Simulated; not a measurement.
Structure: Ba3Nb2CdO9 (P-3m1) from a database structure, at its r2SCAN minimum. It is trigonal, P-3m1 (No. 164); conventional cell a = 5.891 Å, c = 7.272 Å, 14.57 Å³ an atom. Around Ba lie 12 O at 2.91–2.95 Å; around Ba lie 12 O at 2.95–3.03 Å; around Nb lie 6 O at 1.91–2.10 Å; around Cd lie 6 O at 2.25 Å; around O lie 1 Nb at 1.91 Å and 1 Cd at 2.25 Å and 4 Ba at 2.91–3.03 Å; around O lie 2 Nb at 2.10 Å and 4 Ba at 2.95–2.96 Å.

```cif
data_structure
_symmetry_space_group_name_H-M 'P-3m1'
_symmetry_Int_Tables_number 164
_cell_length_a 5.8909
_cell_length_b 5.8909
_cell_length_c 7.2720
_cell_angle_alpha 90.000
_cell_angle_beta 90.000
_cell_angle_gamma 120.000
_cell_volume 218.55
loop_
_atom_site_label
_atom_site_type_symbol
_atom_site_symmetry_multiplicity
_atom_site_Wyckoff_symbol
_atom_site_fract_x
_atom_site_fract_y
_atom_site_fract_z
_atom_site_occupancy
Ba1 Ba 1 a 0.00000 0.00000 0.00000 1
Ba2 Ba 2 d 0.33333 0.66667 0.66753 1
Nb1 Nb 2 d 0.33333 0.66667 0.17002 1
Cd1 Cd 1 b 0.00000 0.00000 0.50000 1
O1 O 6 i 0.17665 0.82335 0.31415 1
O2 O 3 e 0.50000 0.00000 0.00000 1
```

The questions ask for values computed with a PAW code on this geometry. No magnetic order and no zero-point or thermal motion.

**Question.** What gap does PBE give, and where are the band edges?

**Answer.** With PBE the valence top lies at A and the conduction bottom at Γ, 3.09 eV higher; the smallest vertical gap, at A, is 3.20 eV.

**Question.** Estimate the gap with PBE+SOC on 6×6×4.

**Answer.** PBE+SOC gives an indirect gap of 3.06 eV, from A to Γ; the least direct gap is 3.17 eV at A. The gap differs by -0.03 eV from PBE's.

**Question.** What does r2SCAN give for the gap (6×6×4 mesh)?

**Answer.** The r2SCAN gap is indirect, 3.50 eV (A to Γ), below the direct gap of 3.61 eV at A. The gap differs by +0.41 eV from PBE's.

**Question.** Order these levels by the gap that they give, smallest first.
A. PBE
B. HSE06
C. r2SCAN
D. PBE0

**Answer.** A (3.09 eV), C (3.50 eV), B (4.49 eV), D (5.24 eV).

**Question.** What do these levels agree on?

**Answer.** r2SCAN covers 29 % of the step from PBE to HSE06. Spin-orbit coupling moves the least or the direct gap by up to 0.03 eV, so it can be left out where a tenth of an eV counts. All these functionals give a gap of the same kind, indirect.

Only the levels marked +SOC include spin-orbit coupling.

The meshes of the hybrids are coarse, so their gaps aren't converged to the digits shown.

Time and hardware: 7 timed runs behind this (inputs of 15 atoms) took 4.4 s to 2.3 min of wall time each (median 9.7 s), on one NVIDIA H100 GPU, with 2 threads of AMD EPYC 7R13 (Zen 3). Among them: r2SCAN single point, 4.4 s; PBE band structure, 4.5 s; PBE relaxation, 9.7 s; r2SCAN relaxation, 13 s; HSE06 single point, 2.3 min; PBE0 single point, 2.3 min. This isn't a like-for-like benchmark. The hosts were shared, so the times are rough. The program was a development build.
